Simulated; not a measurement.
## BaFeO$_{3}$: constraining the magnetisation

BaFeO$_{3}$ is taken as a measured crystal structure (space group Pm-3m), 5 atoms in the cell. Source: COD entry 4124844; the sample's temperature and pressure aren't taken into account, and it need not be the stable phase.

```
Fe O Ba
1.0
     4.02000    0.00000    0.00000
     0.00000    4.02000    0.00000
     0.00000    0.00000    4.02000
Fe O Ba
1 3 1
Cartesian
  2.0100 2.0100 2.0100
  2.0100 2.0100 0.0000
  0.0000 2.0100 2.0100
  2.0100 0.0000 2.0100
  0.0000 0.0000 0.0000
```

Numbers behind element symbols give the atom's place in this list.

These are results of a development build ahead of 0.2.0, DFT, r2SCAN, PAW, plane waves, scalar-relativistic, not measurements.

```yaml
Plane-wave_cutoff: 500 eV
k-point_mesh: 5×5×5 (Γ-centred)
Occupations: Fermi–Dirac smearing, 0.05 eV
Valence_electrons: 44
```

Site moments are integrals over atomic spheres and don't add up to the total.

A semilocal functional without U tends to delocalise d and f electrons, and can give a metal where the real compound is an insulator.

For a metal this mesh leaves errors of several meV/atom.

Each run fixes N↑ − N↓ and starts with that moment spread in parallel over the Fe atoms; no search for lower states follows. F is the free energy per cell, and F(lowest) that of the lowest run, the runs with a free moment included. Each row is one local solution, which need not be the lowest state at that M. The run at M = 0 starts without moments and gives the spin-unpolarised solution. The cell holds one magnetic atom, so only parallel order fits; orders in a larger cell may lie lower.

The run at M = 3.02 μB took 12 s on 2 threads of Intel(R) Xeon(R) Processor @ 2.50GHz (Skylake/Cascade Lake), on a shared host, peak memory 0.5 GiB.

| fixed M (μB/cell) | F − F(lowest) (meV/cell) | moments of Fe1 O2 O3 O4 (μB) | absolute moment (μB) |
| --- | --- | --- | --- |
| 0.00 | 2042 | 0.00 0.00 0.00 0.00 | 0.00 |
| 0.76 | 1830 | 0.44 0.10 0.10 0.10 | 1.22 |
| 1.51 | ? | ? | ? |
| 2.27 | 962 | 2.45 -0.11 -0.11 -0.11 | 3.08 |
| 3.02 | ? | ? | ? |
| 3.78 | 43 | 3.26 0.09 0.09 0.09 | 4.05 |
| 4.53 | 73 | 3.49 0.25 0.25 0.25 | 4.59 |
| 5.29 | 435 | 3.71 0.41 0.41 0.41 | 5.34 |
| 6.05 | 1233 | 3.93 0.57 0.57 0.57 | 6.10 |

The M = 0 row needn't join the curve of the others.

(1) Fill in the row for M = 1.51 μB.

(2) Fill in the row for M = 3.02 μB.

(3) Where do runs with a free total moment end?

## Answers

(1) 1513 meV; moments Fe1 1.40, O2 0.01, O3 0.01, O4 0.01 μB; absolute moment 1.78 μB.

(2) 376 meV; moments Fe1 2.81, O2 0.00, O3 0.00, O4 0.00 μB; absolute moment 3.58 μB.

(3) “usual moment scaled by 0.1, free total moment [Fe1 0.40 μB]” ends at 4.00 μB, 0 meV; “usual moment, free total moment [Fe1 4.00 μB]” ends at 4.00 μB, 0 meV.
